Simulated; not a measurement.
Relaxing TiPd

All numbers below come from DFT r2SCAN, scalar-relativistic, plane waves, PAW. Settings: 500 eV cutoff, 14×14×14 k-mesh, Gaussian smearing of 0.10 eV, no spin polarisation.

What was changed: relaxed at 5 GPa.

Other phases may be more stable at this pressure.

Command:

```bash
dft run input.yaml --threads 1 --pin off --max-ram 2560MiB --backend cpu --events-out ev --progress --plain --runs-dir out
```

Input:

```yaml
crystal:
  lattice:
    - [3.1250076256, 0.0, 0.0]
    - [0.0, 3.1250076256, 0.0]
    - [0.0, 0.0, 3.1250076256]
  atoms:
    - { symbol: Ti, position: [0.5, 0.5, 0.5] }
    - { symbol: Pd, position: [0.0, 0.0, 0.0] }
basis:
  ecutwfc: 500
kpoints:
  mp_grid: { grid: [14, 14, 14] }
hamiltonian:
  xc: r2scan
scf:
  occupations: { method: gaussian, width: 0.1 }
output:
  forces: true
  stress: true
  eigenvalues: true
  write_density: true
  write_potential: true
  elf: true
  volumetric_format: npy
relax:
  adjacent_minimum: "off"
  f_tol: 0.008
  max_steps: 50
  cell: { stress_tol: 0.08, p_target: 5.0 }
```

F is the free energy. Steps run on the plane waves of an earlier cell, but the last one, and at times one on the way, on a freshly chosen basis, so a repeated geometry can differ a little in energy. The relaxation lowers the enthalpy F + PV at the target pressure, so F itself can rise.

Steps:

```
step F − F(1) (eV) largest force component (eV/Å) V (Å³/atom) P (GPa)
   1         0.0000                           0.000       15.259     5.09
   2        -0.0008                           0.000       15.273     4.91
   3        -0.0004                           0.000       15.266     5.00
   4        -0.0004                           0.000       15.266     5.00
```

Relaxed structure:

```
CELL_PARAMETERS angstrom
3.12549 0.00000 0.00000
0.00000 3.12549 0.00000
0.00000 0.00000 3.12549
ATOMIC_POSITIONS crystal
Ti 0.50000 0.50000 0.50000
Pd 0.00000 0.00000 0.00000
```

Symmetry: Pm-3m, No. 221, cubic system. The conventional cell has a = 3.125 Å, b = 3.125 Å, c = 3.125 Å, α = 90.00°, β = 90.00°, γ = 90.00°. Around Ti (site symmetry m-3m) lie 8 Pd at 2.71 Å. Pd (site symmetry m-3m) is surrounded by 8 Ti at 2.71 Å.

The run converged. It took 60 s on 1 thread of Arm Neoverse N1, with other jobs on the host, peak memory 0.44 GiB.